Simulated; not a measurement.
Runs of the program on V. The structure is hexagonal, space group P6_3/mmc (No. 194). The conventional cell has a = 2.604 Å, b = 2.604 Å, c = 4.723 Å, α = 90.00°, β = 90.00°, γ = 120.00°. Around V (site symmetry -6m2) lie 12 V at 2.60 to 2.80 Å. This isn't the form of V at room conditions, which is bcc.

```tsv
task	level	spin	fixed moment (μB)	cell	k mesh	gap on the mesh (eV)	pressure (GPa)	moment (μB)	relaxed volume (Å³/atom)
relaxation of cell and atoms	PBE+D4	collinear, ferromagnetic start	-	relaxed	12 × 12 × 6	none	0.0	0.00	13.55
relaxation of cell and atoms	PBE	collinear, ferromagnetic start	-	relaxed	12 × 12 × 6	none	0.0	0.00	(b)
relaxation of cell and atoms	PBE+D3(BJ)-ATM	collinear, ferromagnetic start	-	relaxed	12 × 12 × 6	none	0.0	0.00	(a)
single point	PBE	collinear, ferromagnetic start	8.0	as given	10 × 10 × 5	-	63.4	8.00	-
single point	PBE	collinear, ferromagnetic start	4.0	as given	10 × 10 × 5	-	16.1	4.00	-
single point	PBE	collinear, ferromagnetic start	3.0	as given	10 × 10 × 5	-	8.9	3.00	-
single point	PBE	collinear, program default start	0.0	as given	10 × 10 × 5	-	-0.3	0.00	-
single point	PBE	collinear, ferromagnetic start	6.0	as given	10 × 10 × 5	-	36.2	6.00	-
```

Alike in all rows: potentials or basis built-in PAW; cutoff (eV) 420; smearing fermi-dirac 0.05 eV.

**Question.** Fill in the values left out.

**Answer.** (a) 13.33; (b) 13.83.

Caveats: the total moment is fixed, so each spin has its own Fermi level (some runs); the thresholds are loose for stress (some runs); the plane-wave basis is chosen anew once the cell has moved, so the energies of steps on either side of that aren't comparable (some runs); the starting moments weren't kept (some runs); pairwise dispersion overbinds metals, which lowers pressure and volume (some runs); the pressure on the cell as given is tens of GPa (some runs).

A gap of «none» marks a metal or a gap under the smearing width.

Run times: 8 timed runs behind this (inputs of 2 atoms) took 1 to 19 s of wall time each (median 1.9 s), on 2 threads of Arm Neoverse V1 or Arm Neoverse V2. For example: PBE single point (5 runs), 1 to 2.1 s each; PBE cell relaxation, 14 s; PBE+D4 cell relaxation, 18 s. Launch command: `dft run input.yaml --threads 2 --pin off --max-ram 5632MiB --backend cpu --events-out ev --progress --plain --runs-dir out`. Each time covers all that its run computed. The hosts were shared with other jobs. The program was a development build.
